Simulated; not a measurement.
The system is LaS.

```
La S
1.0
     0.00000    2.92700    2.92700
     2.92700    0.00000    2.92700
     2.92700    2.92700    0.00000
La S
1 1
Direct
  0.00000 0.00000 0.00000
  0.50000 0.50000 0.50000
```

* Program: an electronic-structure code
* Task: relaxation of cell and atoms
* Functional: PBE
* Dispersion: D3(BJ)
* Potentials or basis: all-electron LAPW, scalar-relativistic
* Basis error allowed: 0.001 eV/atom
* k mesh: 8 × 8 × 8
* Occupations: fermi-dirac, width 0.05 eV
* Spin: no spin polarisation

At the start: volume 25.08 Å³/atom.

Where does the relaxation end?

Over 4 steps the energy falls by 2.0 meV/atom and the volume is 24.64 Å³/atom (-1.7 %); space group Fm-3m (No. 225, to 0.05 Å).

Step by step:
| step | energy change (eV) | largest force (eV/Å) | volume (Å³) |
| --- | --- | --- | --- |
| 1 | 0.0000 | 0.0000 | 50.15 |
| 2 | -0.0040 | 0.0000 | 49.31 |
| 3 | -0.0040 | 0.0000 | 49.28 |
| 4 | -0.0040 | 0.0000 | 49.28 |

Final structure:
```
La S
1.0
     0.00000    2.90995    2.90995
     2.90995    0.00000    2.90995
     2.90995    2.90995    0.00000
La S
1 1
Direct
  0.00000 0.00000 0.00000
  0.50000 0.50000 0.50000
```

Cost: the PBE+D3(BJ) cell relaxation behind this (2 atoms in its input) took 9.4 s (wall time) on 2 threads of Arm Neoverse V1, with a peak memory of 0.29 GiB. Launch command: `dft run input.yaml --threads 2 --pin off --max-ram 6144MiB --backend cpu --events-out ev --progress --plain --runs-dir out`. The host was shared, and the program was a development build.
